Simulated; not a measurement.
# ZnS: a single-point run

The task is a single-point run on ZnS. The structure is shown as the input types it.

The COD entry's cell or inner coordinates are ideal or old and differ from later refinements, so a difference from it is no clean test against experiment.

Computed with an electronic-structure code (density functional or hybrid calculation with the settings of its input, plane waves (as first typed), unless a step's input says otherwise).

4 further runs of the same task are left out: 1 for a known fault of the program, 3 that didn't finish.

## 1. The system as given

It takes space group F-43m (No. 216, cubic). The conventional cell has a = 5.388 Å, b = 5.388 Å, c = 5.388 Å, α = 90.00°, β = 90.00°, γ = 90.00°. Zn (site symmetry -43m) has 4 S at 2.33 Å as nearest neighbours. S (site symmetry -43m) is surrounded by 4 Zn at 2.33 Å.

Coordinates:

```xyz
2
Lattice="0.0000 2.6941 2.6941 2.6941 0.0000 2.6941 2.6941 2.6941 0.0000" Properties=species:S:1:pos:R:3 pbc="T T T"
Zn    1.3470    1.3470    1.3470
S     0.0000    0.0000    0.0000
```

## 2. The calculation

File input.yaml:

```yaml
crystal:
  lattice:
    - [0.0, 2.6940955531, 2.6940955531]
    - [2.6940955531, 0.0, 2.6940955531]
    - [2.6940955531, 2.6940955531, 0.0]
  atoms:
    - { symbol: Zn, position: [0.25, 0.25, 0.25] }
    - { symbol: S, position: [0.0, 0.0, 0.0] }
kpoints:
  mp_grid: { grid: [6, 6, 6] }
hamiltonian:
  xc: pbe
scf:
  occupations: { method: fixed }
  n_extra_bands: 4
  max_iter: 88
output:
  forces: true
  stress: true
  eigenvalues: true
basis:
  ecutrho_ratio: 1
```

Run with:

```
dft run input.yaml --threads 4 --pin off --max-ram 3686MiB --backend cpu --events-out ev --progress --plain --runs-dir out
```

Q: Will this input give a usable result? If not, why, and what should change?

The run converged and reported no error, with warnings (cutoff below recommended). It gives a pressure of 23 GPa, which is large; a structure far from rest gives such values too, whatever the setting.

In the input, basis.ecutrho_ratio is 1. The density grid can't hold the products of the orbitals.

To check: delete basis.ecutrho_ratio (the default then holds).

Of two timed runs behind this (inputs of 2 atoms), the shorter took 0.66 s of wall time and the longer 1 s, on 4 threads of Arm Neoverse N1. Among them: PBE single point, 1 s. The hosts were shared, so the times are rough. The program was a development build.
